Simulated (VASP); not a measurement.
# TaS: single point with PBE

Crystal: TaS.

```xyz
2
Lattice="3.2809 0.0000 0.0000 -1.6404 2.8413 0.0000 0.0000 0.0000 3.3327" Properties=species:S:1:pos:R:3 pbc="T T T"
Ta    1.6404    0.9471    0.0000
S     0.0000    0.0000    1.6664
```

The cell comes from a database or a generator and needn't be the stable form of this composition.

- Program: VASP 6.6.1
- Task: single point
- Functional: PBE
- Potentials or basis: VASP PAW PBE potentials, release 64 (Ta_pv, S)
- Cutoff: 520 eV
- k mesh: 18 × 18 × 14
- Occupations: gaussian, width 0.15 eV
- Spin: no spin polarisation

```json
{"Pressure": "-0.1 GPa", "Band gap on the k mesh": "none (metal or under the smearing width)"}
```

Stress tensor (GPa, compression positive):
```
-0.35  0.00  0.00
 0.00 -0.35  0.00
 0.00  0.00  0.30
```

Levels at points of the mesh, in eV from the Fermi level:
```tsv
k point	band 5	band 6	band 7	band 8	band 9	band 10	band 11	band 12
(0.00, 0.00, 0.00)	-4.94	-4.94	-4.54	-4.49	0.96	0.96	1.38	2.00
(0.50, 0.00, 0.00)	-9.37	-6.09	-4.43	-3.96	-0.03	2.52	2.67	2.70
(0.00, 0.00, 0.50)	-10.08	-4.44	-4.44	-1.46	-1.46	0.92	0.99	0.99
(0.50, 0.00, 0.50)	-8.01	-7.69	-6.22	-2.20	1.85	2.40	2.53	4.02
```

It took 71 s on 1 thread of AMD EPYC 9R45 (Zen 5) (shared host), peak memory 0.22 GiB.

The run has no spin-orbit coupling, so splittings on Ta are missing.
